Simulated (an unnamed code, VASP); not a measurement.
Pt: VASP and the unnamed code over several settings

```xyz
1
Lattice="-1.5842 1.5842 1.5842 1.5842 -1.5842 1.5842 1.5842 1.5842 -1.5842" Properties=species:S:1:pos:R:3 pbc="T T T"
Pt    0.0000    0.0000    0.0000
```

This isn't the form of Pt at room conditions, which is fcc.

Single points on this cell with VASP 6.6.1 and the unnamed code. Each row is one pair of runs. Alike in all rows: spin: off; k mesh: 12 × 12 × 12.

```csv
level,smearing,"VASP's potentials, cutoff","unnamed code's potentials, cutoff","gap on the k mesh at the Fermi level (eV), VASP","gap on the k mesh at the Fermi level (eV), the unnamed code","pressure (GPa), VASP","pressure (GPa), the unnamed code"
LDA,"fermi-dirac, width 0.05 eV","VASP PAW LDA potentials, release 64 (Pt), 520 eV","unnamed-code PAW, 420 eV",none,none,-15.6,-16.1
r2SCAN,"fermi-dirac, width 0.05 eV","VASP PAW PBE potentials, release 64 (Pt), 520 eV","unnamed-code PAW, 500 eV",none,none,-6.4,-6.9
PBE,"gaussian, width 0.027 eV","VASP PAW PBE potentials, release 64 (Pt), 520 eV","unnamed-code PAW, 420 eV",none,none,-1.9,-1.4
PBE,"gaussian, width 0.028 eV","VASP PAW PBE potentials, release 64 (Pt), 520 eV","unnamed-code PAW, 420 eV",none,none,-1.9,-1.4
PBE,"gaussian, width 0.02 eV","VASP PAW PBE potentials, release 64 (Pt), 520 eV","unnamed-code PAW, 420 eV",none,none,-1.9,-1.4
LDA,"gaussian, width 0.05 eV","VASP PAW LDA potentials, release 64 (Pt), 520 eV","unnamed-code PAW, 420 eV",none,none,-15.7,-16.2
```

Pressure (GPa): the two programs differ by at most 0.55.

A gap of «none» marks a metal or a gap that the smearing closes.

Caveats: so large a pressure means that the cell lies far from this level's equilibrium, or that cutoff or potentials fall short (some rows); the PAW data sets were made with another functional, which shifts forces and pressure a little (VASP); the PAW data sets come from PBE, with cores solved anew for the run's functional, which leaves a small shift of forces and pressure (unnamed code).

Wall times: PBE single point in the unnamed code (3 runs), 0.51 to 0.91 s each on 1 to 2 threads; LDA single point in the unnamed code (2 runs), 0.79 to 4.4 s each on 1 to 2 threads; r2SCAN single point in the unnamed code, 5.9 s on 2 threads. They ran on various AMD EPYC, Arm Neoverse and Intel Xeon processors. The times give a sense of scale, and aren't a controlled comparison. The hosts were shared, so the times are rough. The unnamed code was a development build.
